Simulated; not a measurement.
## KInTe$_{2}$: relaxation

Input:

```yaml
crystal:
  lattice:
    - [-4.27238, 4.27238, 3.705738]
    - [4.27238, -4.27238, 3.705738]
    - [4.27238, 4.27238, -3.705738]
  atoms:
    - { symbol: In, position: [0.75, 0.25, 0.5] }
    - { symbol: In, position: [0.25, 0.75, 0.5] }
    - { symbol: Te, position: [0.677, 0.177, 0.854] }
    - { symbol: Te, position: [0.177, 0.323, 0.5] }
    - { symbol: Te, position: [0.323, 0.823, 0.146] }
    - { symbol: Te, position: [0.823, 0.677, 0.5] }
    - { symbol: K, position: [0.25, 0.25, 0.0] }
    - { symbol: K, position: [0.75, 0.75, 0.0] }
  symmetry: { tolerance: 0.0003 }
kpoints:
  mp_grid: { grid: [5, 5, 5], shift: [0, 0, 0] }
magnetization:
  spin_polarized: false
scf:
  occupations: { method: fermi_dirac }
  lower_state_search: "off"
hamiltonian:
  pseudopotentials: { kind: paw }
  xc: pbe
basis:
  ecutwfc: 420
  fft_grid_basis: typed
relax:
  max_steps: 60
  cell: { p_target: 0.0 }
  f_tol: 0.03
output:
  forces: true
  stress: true
  eigenvalues: true
  bader: true
  populations: true
  elf: true
  write_potential: true
  volumetric_format: npy
  dos:
    e_range: [-12, 8]
    de: 0.05
    projected: { site_lists: { In: [In], K: [K], Te: [Te] } }
checkpoint:
  read: saved_state
```

Run with:

```bash
dft run input.yaml --threads 2 --pin off --max-ram 3584MiB --backend cpu --events-out ev --progress --plain --runs-dir out
```

Origin of the cell: a database entry, scaled a little.

The smearing width isn't typed, so it takes its default of 0.1 eV.

The saved state is a converged single point of the same cell.

Excerpt of the output:

```
Pseudopotentials: kind: paw
Pseudopotential: In, paw, valence charge 13, recommended cutoff 420 eV (normal), In.paw
Pseudopotential: Te, paw, valence charge 16, recommended cutoff 420 eV (normal), Te.paw
Pseudopotential: K, paw, valence charge 9, recommended cutoff 420 eV (normal), K.paw
Functional definition: PBE
  exchange = pbe_x(kappa = kappa, mu = beta*pi^2/3)
  correlation = pbe_c(beta = beta)
Crystal: 8 atoms, lattice volume = 270.567 Å³
Basis set: ecut = 420 eV, 5265 PW (Γ), exchange–correlation on 96×96×96 points (8 copies of the dense FFT grid, shifted against one another)
Bands: 65, of which v1, the nominal top of the filled ones, is band 54 counted from 1 (53 counted from 0)
Symmetry: 16 space group operations
[… 9 lines left out …]
Initial density: read from a saved state, or passed on in memory by an earlier SCF of this step, an earlier step, the calling program or the single point that the run made first
Functional: x = pbe(κ = 0.804, μ = 0.219515), c = pbe(β = 0.066725)
SCF iter   1: F=—  HF=-42196.669038 eV  Δρ=2.55e-4  dr2=1.71e-4
SCF iter   2: F=—  HF=-42196.669178 eV  Δρ=1.34e-4  dr2=4.02e-5
SCF iter   3: F=—  HF=-42196.669384 eV  Δρ=2.93e-5  dr2=2.63e-6
SCF iter   4: F=—  HF=-42196.669386 eV  Δρ=6.64e-6  dr2=1.01e-7
SCF iter   5: F=-42196.669387 eV  HF=-42196.669387 eV  Δρ=1.55e-6  dr2=6.37e-9
relax step   1: F+E_penalty+E_count = -42196.669387 eV  Δ(F+E_penalty+E_count) = +0.000e0 eV  max|allowed force component| = 1.299e-1 eV/Å  Δτ_max = 0.0000 Å  P = +1.571 GPa  Ω = 270.567 Å³ […]
relax step   2: F+E_penalty+E_count = -42196.737426 eV  Δ(F+E_penalty+E_count) = -6.804e-2 eV  max|allowed force component| = 8.221e-2 eV/Å  Δτ_max = 0.0038 Å  P = +0.116 GPa  Ω = 282.612 Å³ […]
relax step   3: F+E_penalty+E_count = -42196.749772 eV  Δ(F+E_penalty+E_count) = -1.235e-2 eV  max|allowed force component| = 1.214e-2 eV/Å  Δτ_max = 0.0420 Å  P = +0.025 GPa  Ω = 289.558 Å³ […]
relax step   4: F+E_penalty+E_count = -42196.750250 eV  Δ(F+E_penalty+E_count) = -4.784e-4 eV  max|allowed force component| = 1.044e-5 eV/Å  Δτ_max = 0.0025 Å  P = -0.001 GPa  Ω = 289.642 Å³ […]
relax step   5: F+E_penalty+E_count = -42196.752633 eV  Δ(F+E_penalty+E_count) = -2.383e-3 eV  max|allowed force component| = 6.098e-5 eV/Å  Δτ_max = 0.0000 Å  P = -0.004 GPa  Ω = 289.642 Å³  stress off target by 1.32e-2 GPa […]
SCF 5 converged in 6 iterations: F = -42196.752633 eV  dr2 = 1.57e-11
basis re-selected at this cell: Δ(F+E_penalty+E_count) = -2.383e-3 eV, ΔP = -0.003 GPa vs the last step (what re-selecting the basis moved, of the pressure what is left beyond the Pulay corre […]
SCF converged after 6 iterations
Free energy (F): -42196.752633 eV
Harris-Foulkes:  -42196.752633 eV  (|F-HF|=6.55e-11)
Internal energy: -42196.751961 eV  (E = F + TS)
E sigma→0 (E₀):  -42196.752297 eV
Entropy (-TS):   -0.000672 eV (-0.084 meV/atom)
Fermi energy:    6.397226 eV
--- Per-component energies (eV) ---
  E_band       = -1490.973242
  E_kinetic    = 1713.691975
  E_local      = -9921.535639  (includes V_loc(G=0)·N_el)
  E_nonlocal   = -479.888831
  E_hartree    = 5164.112022
  E_xc         = -1196.644180
  E_vxc        = -942.989721  (∫ρ·V_xc dr)
  E_paw        = -28525.334148  (= ΣΔE_a)
  E_vpaw       = -2188.474543  (= ΣTr[D̂ρ^β])
  E_aug_tail   = -0.000715  (compensation charges beyond the density's cutoff)
  E_ewald      = -8951.152443
  E_smearing   = -0.000672  (= −TS)
  Σ components = -42196.752633   (vs F -42196.752633, Δ=0.00e0)
--- Forces (eV/Å), atoms counted from 1 ---
  atom   1  In    -0.000000     0.000000     0.000000
  atom   2  In    -0.000000    -0.000000     0.000000
  atom   3  Te    -0.000061    -0.000061     0.000000
  atom   4  Te     0.000061    -0.000061     0.000000
  atom   5  Te     0.000061     0.000061     0.000000
  atom   6  Te    -0.000061     0.000061     0.000000
  atom   7  K     -0.000000    -0.000000     0.000000
  atom   8  K      0.000000     0.000000     0.000000
  max |Σ_I F_I| component: 9.32e-18 eV/Å
--- Stress (GPa, compression-positive) ---
        0.000060      -0.000000      -0.000000
       -0.000000       0.000060       0.000000
       -0.000000      -0.000000      -0.013167
  P = ⅓ Tr σ = -0.0043 GPa (-0.043 kbar)
--- Relaxed structure (4 steps of the walk, 4 accepted, 1 SCFs on fresh bases) ---
  F+E_penalty+E_count = -42196.752633 eV   max|allowed force component| = 6.098e-5 eV/Å   (the final SCF, on the basis selected at the relaxed cell)
  cell:  # Å, volume = 289.6424 Å³
    - [-4.409253, 4.409253, 3.724536]
    - [4.409253, -4.409253, 3.724536]
    - [4.409253, 4.409253, -3.724536]
  atoms:
    - { symbol: In, position: [0.75, 0.250000, 0.5] }
    - { symbol: In, position: [0.250000, 0.75, 0.5] }
    - { symbol: Te, position: [0.674045, 0.174045, 0.848091] }
    - { symbol: Te, position: [0.174045, 0.325955, 0.5] }
    - { symbol: Te, position: [0.325955, 0.825955, 0.151909] }
    - { symbol: Te, position: [0.825955, 0.674045, 0.5] }
    - { symbol: K, position: [0.250000, 0.250000, 0.0] }
    - { symbol: K, position: [0.75, 0.75, 0.0] }
--- Löwdin populations: 8 sites ---
  site symbol       q [e]
     0     In     12.8975
     1     In     12.8975
     2     Te     16.3350
     3     Te     16.3350
     4     Te     16.3350
     5     Te     16.3350
     6      K      8.3065
     7      K      8.3065
  spilling = 0.002333 (of n_electrons = 108.000000)
--- Bader charges: 8 sites ---
  site symbol  charge [e]  shift [e]
     0     In      0.7375     0.0005
     1     In      0.7376     0.0005
     2     Te     -0.7652     0.0002
     3     Te     -0.7652     0.0002
     4     Te     -0.7652     0.0002
     5     Te     -0.7652     0.0002
     6      K      0.7928     0.0000
     7      K      0.7928     0.0000
  estimated error of the sums over rays = 3.6e-4 e
```

The starting structure.

Space group I4/mcm (No. 140); the run's cell has a = 7.088 Å, b = 7.088 Å, c = 7.088 Å, α = 105.86°, β = 105.86°, γ = 116.96°. Shortest distances: In–Te 2.83 Å.

The relaxed structure.

Space group I4/mcm (No. 140); the run's cell has a = 7.263 Å, b = 7.263 Å, c = 7.263 Å, α = 105.25°, β = 105.25°, γ = 118.30°. Shortest distances: In–Te 2.86 Å.

* Free energy lowered by: 10.4 meV/atom
* Volume change: 7.05 %
* Final pressure: 0.00 GPa
* Relaxation steps listed: 5

Caveats: no spin-orbit coupling, though heavy elements are present; the relaxation held the start's symmetry, so the end may be a saddle point.

It ran for 80 s of wall time on 2 CPU thread(s) of a shared host, from a saved density.
